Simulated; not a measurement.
# HgSe (F-43m): notebook

One crystal, HgSe, is run at these levels: RPBE, revPBE+D3(BJ), BLYP+D4; tasks: relaxation of cell and atoms.

Everything below comes from runs of the program. Logs are shortened: lines on timing, memory, paths and dates and some standing lists are left out, and cuts for length are marked.

## 1. The crystal as given

It takes space group F-43m (No. 216, cubic). The conventional cell has a = 6.078 Å, b = 6.078 Å, c = 6.078 Å, α = 90.00°, β = 90.00°, γ = 90.00°. Hg (site symmetry -43m) has 4 Se at 2.63 Å as nearest neighbours. Around Se (site symmetry -43m) lie 4 Hg at 2.63 Å.

## 2. Relaxation of cell and atoms, RPBE

input.yaml reads:

```yaml
crystal:
  lattice:
    - [0.0, 3.039, 3.039]
    - [3.039, 0.0, 3.039]
    - [3.039, 3.039, 0.0]
  atoms:
    - { symbol: Hg, position: [0.0, 0.0, 0.0] }
    - { symbol: Se, position: [0.75, 0.75, 0.75] }
hamiltonian:
  xc: rpbe
  pseudopotentials: { kind: paw }
kpoints:
  mp_grid: { grid: [8, 8, 8] }
scf:
  occupations: { method: fermi_dirac, width: 0.05 }
output:
  forces: true
  stress: true
relax:
  f_tol: 0.01
  max_steps: 40
  cell: { stress_tol: 0.05 }
```

Potentials or basis: built-in PAW.

Started as:

```
dft run input.yaml --threads 2 --pin off --max-ram 5120MiB --backend cpu --events-out ev --progress --plain --runs-dir out
```

The log of the run:

```text
Warning: RAYON_NUM_THREADS=2 ignored (pool sized by the plan → 2); use --threads N
Engine: dft, aarch64-unknown-linux-gnu
Pseudopotentials: kind: paw
Pseudopotential: Hg, paw, valence charge 20, recommended cutoff 420 eV (normal), Hg.paw
Pseudopotential: Se, paw, valence charge 16, recommended cutoff 420 eV (normal), Se.paw
Functional definition: RPBE
  parameter kappa = 0.804
  parameter beta = 0.06672455060314922
  exchange = rpbe_x(kappa = kappa, mu = beta*pi^2/3)
  correlation = pbe_c(beta = beta)
Crystal: 2 atoms, lattice volume = 56.133 Å³
Basis set: ecut = 420 eV, 1067 PW (Γ), exchange–correlation on 60×60×60 points (8 copies of the dense FFT grid, shifted against one another)
Bands: 22, of which v1, the nominal top of the filled ones, is band 18 counted from 1 (17 counted from 0)
Symmetry: 24 space group operations
Space group: F-43m (ITA 216), of the structure as read, at distance tolerance 3.8e-5 Å
k-points: 29 of 512 (time reversal used)
Non-local potential: Hg, projectors of the file, l = 0: 3, l = 1: 2, l = 2: 2, l = 3: 1
Non-local potential: Se, projectors of the file, l = 0: 2, l = 1: 2, l = 2: 3, l = 3: 1
PAW form: soft (Blöchl's): semilocal exchange-correlation on the pseudo side does not see the compensation charge
PAW frozen core: Hg, regenerated for the run's functional, and the local potential with it (the file was generated under x = pbe(κ = 0.804, μ = 0.2195149727645171), c = pbe(β = 0.06672455060314922))
PAW frozen core: Se, regenerated for the run's functional, and the local potential with it (the file was generated under x = pbe(κ = 0.804, μ = 0.2195149727645171), c = pbe(β = 0.06672455060314922))
PAW one-centre angular grid: Hg, 590 points (default); XC on 64 Gauss nodes
PAW one-centre angular grid: Se, 590 points (default); XC on 64 Gauss nodes
Initial density: superposition of atomic densities (neutral atoms: chi_scale 0, normalization atom), corrected by the library's trained network
Initial wavefunctions: pseudopotential atomic-orbital guess
Functional: x = rpbe, c = pbe(β = 0.06672455060314922)
SCF iter   1: F=—  HF=-19303.503707 eV  |F-HF|=—  |Δ(HF+E_count)|=         —  Δρ=2.29e-3  dr2=3.02e-3  ethr=1.77e-3  ⟨swp⟩=6.0  Hψ=2768  notcnv=0
preconditioner: auto → none  [insulator: Δε(μ)=0.681 eV  Ē_g=11.449 eV  σ=0.050 eV  W_gap=0.75  n_scr=14 (ndim 8)  ℏωp=21.0 eV  f_vac=0.193  D(μ)=0.06/eV (n_scr^D=0)  ε∞_Penn≈4.4]
SCF iter   2: F=—  HF=-19303.503971 eV  |F-HF|=—  |Δ(HF+E_count)|=   2.64e-4  Δρ=9.59e-4  dr2=4.16e-4  ethr=8.39e-6  ⟨swp⟩=2.4  Hψ=1210  notcnv=0
SCF iter   3: F=—  HF=-19303.503938 eV  |F-HF|=—  |Δ(HF+E_count)|=   3.28e-5  Δρ=4.37e-4  dr2=5.97e-5  ethr=1.16e-6  ⟨swp⟩=2.0  Hψ=951  notcnv=0
SCF iter   4: F=—  HF=-19303.503986 eV  |F-HF|=—  |Δ(HF+E_count)|=   4.78e-5  Δρ=1.03e-4  dr2=6.44e-6  ethr=1.66e-7  ⟨swp⟩=2.2  Hψ=886  notcnv=0
SCF iter   5: F=—  HF=-19303.503988 eV  |F-HF|=—  |Δ(HF+E_count)|=   2.09e-6  Δρ=2.09e-5  dr2=1.54e-7  ethr=1.79e-8  ⟨swp⟩=2.0  Hψ=1045  notcnv=0
SCF iter   6: F=-19303.503989 eV  HF=-19303.503989 eV  |F-HF|=4.75e-8  |Δ(HF+E_count)|=   2.34e-7  Δρ=7.36e-6  dr2=1.49e-8  ethr=2.78e-10  ⟨swp⟩=4.2  Hψ=2073  notcnv=0
SCF 1 converged in 6 iterations: F = -19303.503989 eV  dr2 = 1.49e-8
relax step   1: F+E_penalty+E_count = -19303.50398857 eV  Δ(F+E_penalty+E_count) = +0.000e0 eV  max|allowed force component| = 1.018e-16 eV/Å  Δτ_max = 0.0000 Å  P = +6.730 GPa  Ω = 56.133 Å³  (6 SCF iters, dr2 threshold 1.00e-7 eV, accepted)
Crystal: 2 atoms, lattice volume = 64.750 Å³
Basis set: ecut = 420 eV, 1243 PW (Γ), exchange–correlation on 60×60×60 points (8 copies of the dense FFT grid, shifted against one another)
Initial density: handed on by an earlier stage of this run
Initial wavefunctions: those handed on with the density
iter 1 solved again at ethr=1.22e-5 eV; its pass at ethr=3.10e-3 eV (dr2=4.39e-3 eV) is discarded
SCF iter   1: F=—  HF=-19303.648988 eV  |F-HF|=—  |Δ(HF+E_count)|=         —  Δρ=3.26e-3  dr2=4.48e-3  ethr=1.22e-5  ⟨swp⟩=2.0  Hψ=4731  notcnv=0
preconditioner: auto → none  [insulator: Δε(μ)=0.574 eV  Ē_g=10.785 eV  σ=0.050 eV  W_gap=0.81  n_scr=14 (ndim 8)  ℏωp=19.6 eV  f_vac=0.247  D(μ)=0.07/eV (n_scr^D=0)  ε∞_Penn≈4.3]
SCF iter   2: F=—  HF=-19303.648960 eV  |F-HF|=—  |Δ(HF+E_count)|=   2.80e-5  Δρ=1.34e-3  dr2=8.04e-4  ethr=1.22e-5  ⟨swp⟩=2.0  Hψ=983  notcnv=0
SCF iter   3: F=—  HF=-19303.649364 eV  |F-HF|=—  |Δ(HF+E_count)|=   4.04e-4  Δρ=3.96e-4  dr2=8.50e-5  ethr=2.23e-6  ⟨swp⟩=2.0  Hψ=973  notcnv=0
SCF iter   4: F=—  HF=-19303.649403 eV  |F-HF|=—  |Δ(HF+E_count)|=   3.94e-5  Δρ=1.29e-4  dr2=1.25e-5  ethr=2.36e-7  ⟨swp⟩=2.1  Hψ=1066  notcnv=0
SCF iter   5: F=—  HF=-19303.649403 eV  |F-HF|=—  |Δ(HF+E_count)|=   1.24e-7  Δρ=3.65e-5  dr2=5.65e-7  ethr=3.49e-8  ⟨swp⟩=2.0  Hψ=881  notcnv=0
SCF iter   6: F=-19303.649405 eV  HF=-19303.649405 eV  |F-HF|=7.47e-8  |Δ(HF+E_count)|=   1.84e-6  Δρ=1.09e-5  dr2=8.27e-8  ethr=5.56e-10  ⟨swp⟩=5.1  Hψ=2815  notcnv=0
SCF 2 converged in 6 iterations: F = -19303.649405 eV  dr2 = 8.27e-8
relax step   2: F+E_penalty+E_count = -19303.64940524 eV  Δ(F+E_penalty+E_count) = -1.454e-1 eV  max|allowed force component| = 7.864e-17 eV/Å  Δτ_max = 0.0000 Å  P = -0.319 GPa  Ω = 64.750 Å³  energy of the carried Pulay correction = -1.490e-3 eV  (6 SCF iters, dr2 threshold 2.00e-7 eV, accepted)
Crystal: 2 atoms, lattice volume = 64.304 Å³
iter 1 solved again at ethr=1.12e-7 eV; its pass at ethr=3.10e-3 eV (dr2=4.03e-5 eV) is discarded
SCF iter   1: F=—  HF=-19303.650025 eV  |F-HF|=—  |Δ(HF+E_count)|=         —  Δρ=1.45e-4  dr2=8.27e-6  ethr=1.12e-7  ⟨swp⟩=3.2  Hψ=3767  notcnv=0
preconditioner: auto → none  [insulator: Δε(μ)=0.570 eV  Ē_g=10.790 eV  σ=0.050 eV  W_gap=0.81  n_scr=14 (ndim 8)  ℏωp=19.6 eV  f_vac=0.236  D(μ)=0.07/eV (n_scr^D=0)  ε∞_Penn≈4.3]
SCF iter   2: F=—  HF=-19303.650028 eV  |F-HF|=—  |Δ(HF+E_count)|=   3.80e-6  Δρ=6.23e-5  dr2=1.51e-6  ethr=2.30e-8  ⟨swp⟩=2.6  Hψ=1074  notcnv=0
SCF iter   3: F=-19303.650029 eV  HF=-19303.650029 eV  |F-HF|=4.50e-8  |Δ(HF+E_count)|=   3.19e-7  Δρ=1.52e-5  dr2=1.17e-7  ethr=5.56e-10  ⟨swp⟩=3.7  Hψ=2850  notcnv=0
SCF 3 converged in 3 iterations: F = -19303.650029 eV  dr2 = 1.17e-7
relax step   3: F+E_penalty+E_count = -19303.65002873 eV  Δ(F+E_penalty+E_count) = -6.235e-4 eV  max|allowed force component| = 7.401e-17 eV/Å  Δτ_max = 0.0000 Å  P = -0.076 GPa  Ω = 64.304 Å³  energy of the carried Pulay correction = -1.418e-3 eV  (3 SCF iters, dr2 threshold 2.00e-7 eV, accepted)
Crystal: 2 atoms, lattice volume = 64.174 Å³
iter 1 solved again at ethr=1.08e-8 eV; its pass at ethr=3.10e-3 eV (dr2=3.88e-6 eV) is discarded
SCF iter   1: F=—  HF=-19303.650078 eV  |F-HF|=—  |Δ(HF+E_count)|=         —  Δρ=5.73e-5  dr2=1.41e-6  ethr=1.08e-8  ⟨swp⟩=3.2  Hψ=3764  notcnv=0
preconditioner: auto → none  [insulator: Δε(μ)=0.572 eV  Ē_g=10.799 eV  σ=0.050 eV  W_gap=0.81  n_scr=14 (ndim 8)  ℏωp=19.7 eV  f_vac=0.236  D(μ)=0.07/eV (n_scr^D=0)  ε∞_Penn≈4.3]
SCF iter   2: F=—  HF=-19303.650082 eV  |F-HF|=—  |Δ(HF+E_count)|=   4.68e-6  Δρ=2.40e-5  dr2=2.36e-7  ethr=3.93e-9  ⟨swp⟩=2.2  Hψ=910  notcnv=0
SCF iter   3: F=—  HF=-19303.650082 eV  |F-HF|=—  |Δ(HF+E_count)|=   1.23e-7  Δρ=8.44e-6  dr2=4.13e-8  ethr=6.54e-10  ⟨swp⟩=2.0  Hψ=1049  notcnv=0
SCF iter   4: F=-19303.650082 eV  HF=-19303.650082 eV  |F-HF|=1.08e-9  |Δ(HF+E_count)|=   1.15e-8  Δρ=2.46e-6  dr2=4.65e-9  ethr=4.02e-11  ⟨swp⟩=5.0  Hψ=2751  notcnv=0
SCF 4 converged in 4 iterations: F = -19303.650082 eV  dr2 = 4.65e-9
relax step   4: F+E_penalty+E_count = -19303.65008242 eV  Δ(F+E_penalty+E_count) = -5.369e-5 eV  max|allowed force component| = 9.714e-17 eV/Å  Δτ_max = 0.0000 Å  P = -0.004 GPa  Ω = 64.174 Å³  energy of the carried Pulay correction = -1.397e-3 eV  (4 SCF iters, dr2 threshold 1.45e-8 eV, accepted)
Basis set: ecut = 420 eV, 1243 PW (Γ), exchange–correlation on 64×64×64 points (8 copies of the dense FFT grid, shifted against one another)
Initial wavefunctions: pseudopotential atomic-orbital guess (no wavefunctions were taken with the density)
iter 1 solved again at ethr=1.79e-7 eV; its pass at ethr=3.10e-3 eV (dr2=6.46e-5 eV) is discarded
SCF iter   1: F=—  HF=-19303.628582 eV  |F-HF|=—  |Δ(HF+E_count)|=         —  Δρ=9.16e-4  dr2=1.81e-5  ethr=1.79e-7  ⟨swp⟩=3.0  Hψ=4376  notcnv=0
preconditioner: auto → none  [insulator: Δε(μ)=0.572 eV  Ē_g=10.799 eV  σ=0.050 eV  W_gap=0.81  n_scr=14 (ndim 8)  ℏωp=19.7 eV  f_vac=0.233  D(μ)=0.07/eV (n_scr^D=0)  ε∞_Penn≈4.3]
SCF iter   2: F=—  HF=-19303.643895 eV  |F-HF|=—  |Δ(HF+E_count)|=   1.53e-2  Δρ=4.57e-4  dr2=4.17e-6  ethr=5.03e-8  ⟨swp⟩=2.7  Hψ=1008  notcnv=0
SCF iter   3: F=—  HF=-19303.650498 eV  |F-HF|=—  |Δ(HF+E_count)|=   6.60e-3  Δρ=1.24e-4  dr2=5.02e-7  ethr=1.16e-8  ⟨swp⟩=3.2  Hψ=1388  notcnv=0
SCF iter   4: F=—  HF=-19303.651052 eV  |F-HF|=—  |Δ(HF+E_count)|=   5.54e-4  Δρ=2.04e-5  dr2=2.03e-8  ethr=1.39e-9  ⟨swp⟩=2.1  Hψ=902  notcnv=0
SCF iter   5: F=—  HF=-19303.651066 eV  |F-HF|=—  |Δ(HF+E_count)|=   1.44e-5  Δρ=2.98e-6  dr2=7.47e-9  ethr=5.63e-11  ⟨swp⟩=2.3  Hψ=1053  notcnv=0
SCF iter   6: F=—  HF=-19303.651066 eV  |F-HF|=—  |Δ(HF+E_count)|=   1.82e-8  Δρ=1.22e-6  dr2=8.99e-10  ethr=2.07e-11  ⟨swp⟩=2.0  Hψ=1045  notcnv=0
SCF iter   7: F=—  HF=-19303.651066 eV  |F-HF|=—  |Δ(HF+E_count)|=   1.22e-8  Δρ=3.66e-7  dr2=7.58e-11  ethr=2.50e-12  ⟨swp⟩=2.1  Hψ=897  notcnv=0
SCF iter   8: F=-19303.651066 eV  HF=-19303.651066 eV  |F-HF|=4.73e-11  |Δ(HF+E_count)|=   3.47e-9  Δρ=5.25e-8  dr2=1.21e-12  ethr=1.00e-12  ⟨swp⟩=6.7  Hψ=2836  notcnv=0
SCF 5 converged in 8 iterations: F = -19303.651066 eV  dr2 = 1.21e-12
relax step   5: F+E_penalty+E_count = -19303.65106601 eV  Δ(F+E_penalty+E_count) = -9.836e-4 eV  max|allowed force component| = 9.252e-17 eV/Å  Δτ_max = 0.0000 Å  P = -0.016 GPa  Ω = 64.174 Å³  stress off target by 1.59e-2 GPa  SCF on the basis re-selected at this cell (its energy is not comparable with the rows above)  (8 SCF iters)
basis re-selected at this cell: Δ(F+E_penalty+E_count) = -9.836e-4 eV, ΔP = -0.012 GPa vs the last step (what re-selecting the basis moved, of the pressure what is left beyond the Pulay correction that the steps carried, after the strain that the cell walked since its last selection, with what the two solves' SCF thresholds leave and, on support functions, any second-order correction that the steps lacked; it is no measure of the basis error at this ecutwfc). The dense FFT grid was sized anew with the basis: this SCF ran on 32×32×32 points, the steps before it on 30×30×30, so part of this shift can come from that change (see relax.cell in the input reference). This SCF's stress stands 1.59e-2 GPa from its target on what of the cell is left free (relax.cell.stress_tol is 5.00e-2 GPa) and its largest allowed force component is 9.25e-17 eV/Å (relax.f_tol is 1.00e-2 eV/Å): within both
SCF converged after 8 iterations
Free energy (F): -19303.651066 eV
Harris-Foulkes:  -19303.651066 eV  (|F-HF|=4.73e-11)
Internal energy: -19303.650351 eV  (E = F + TS)
E sigma→0 (E₀):  -19303.650708 eV
Entropy (-TS):   -0.000715 eV (-0.358 meV/atom)
Fermi energy:    7.011513 eV
--- Per-component energies (eV) ---
  E_band       = -922.003550
  E_kinetic    = 719.579268
  E_local      = -6081.158274  (includes V_loc(G=0)·N_el)
  E_nonlocal   = -524.425657
  E_hartree    = 2771.062266
  E_xc         = -323.725647
  E_vxc        = -358.282461  (∫ρ·V_xc dr)
  E_paw        = -11875.890693  (= ΣΔE_a)
  E_vpaw       = -219.841309  (= ΣTr[D̂ρ^β])
  E_aug_tail   = 0.000358  (compensation charges beyond the density's cutoff)
  E_ewald      = -3988.759979
  E_core_change = -0.331993  (= ΣΔE_core)
  E_smearing   = -0.000715  (= −TS)
  E_closure    = -0.000000  (closes the sum)
  Σ components = -19303.651066   (vs F -19303.651066, Δ=0.00e0)
--- Forces (eV/Å), atoms counted from 1 ---
  atom   1  Hg    -0.00000000    -0.00000000     0.00000000
  atom   2  Se     0.00000000     0.00000000     0.00000000
  max |Σ_I F_I| component: 6.48e-17 eV/Å
--- Stress (GPa, compression-positive) ---
       -0.015905      -0.000000      -0.000000
       -0.000000      -0.015905       0.000000
       -0.000000       0.000000      -0.015905
  P = ⅓ Tr σ = -0.0159 GPa (-0.159 kbar)
--- Relaxed structure (4 steps of the walk, 4 accepted, 1 SCFs on fresh bases) ---
  F+E_penalty+E_count = -19303.65106601 eV   max|allowed force component| = 9.252e-17 eV/Å   (the final SCF, on the basis selected at the relaxed cell)
  cell:  # Å, volume = 64.1735 Å³
    - [-8.333565299591258e-34, 3.177668938762857, 3.177668938762857]
    - [3.177668938762857, -2.15083343449864e-32, 3.177668938762857]
    - [3.177668938762857, 3.177668938762857, -5.6171428172821055e-33]
  atoms:
    - { symbol: Hg, position: [3.2743132760778934e-33, -3.9291759312934716e-33, -2.0279617709901792e-33] }
    - { symbol: Se, position: [0.75, 0.75, 0.75] }
```

It took 6.4 s on 2 threads of Arm Neoverse V2, shared host; peak memory 0.36 GiB.

What came out:

```yaml
Free_energy: -19303.6511 eV
Relaxed_volume: 32.09 Å³/atom
Relaxed_cell: a = 4.494 Å, b = 4.494 Å, c = 4.494 Å, α = 60.00°, β = 60.00°, γ = 60.00°
Space_group_after_relaxing_to_0.05_Å: F-43m (No. 216)
Energy_gained_by_relaxing: 73.5 meV/atom
Ionic_steps: 5
Pressure_after_relaxing: 0.0 GPa
```

Step by step:
```csv
step,energy change (eV),largest force (eV/Å),volume (Å³)
1,0.0000,0.0000,56.13
2,-0.1454,0.0000,64.75
3,-0.1460,0.0000,64.30
4,-0.1461,0.0000,64.17
5,-0.1471,0.0000,64.17
```

Final structure:
```xyz
2
Lattice="0.0000 3.1777 3.1777 3.1777 0.0000 3.1777 3.1777 3.1777 0.0000" Properties=species:S:1:pos:R:3 pbc="T T T"
Hg    0.0000    0.0000    0.0000
Se    4.7665    4.7665    4.7665
```

Caveat: the plane-wave basis is chosen anew once the cell has moved, so the energies of steps on either side of that aren't comparable; the volume moved by +14 % from the deposited cell, more than functionals usually miss; the PAW data sets come from PBE, with cores solved anew for the run's functional, which leaves a small shift of forces and pressure. Zero-point motion and thermal expansion aren't in these numbers.

[end of part 1 of 2]
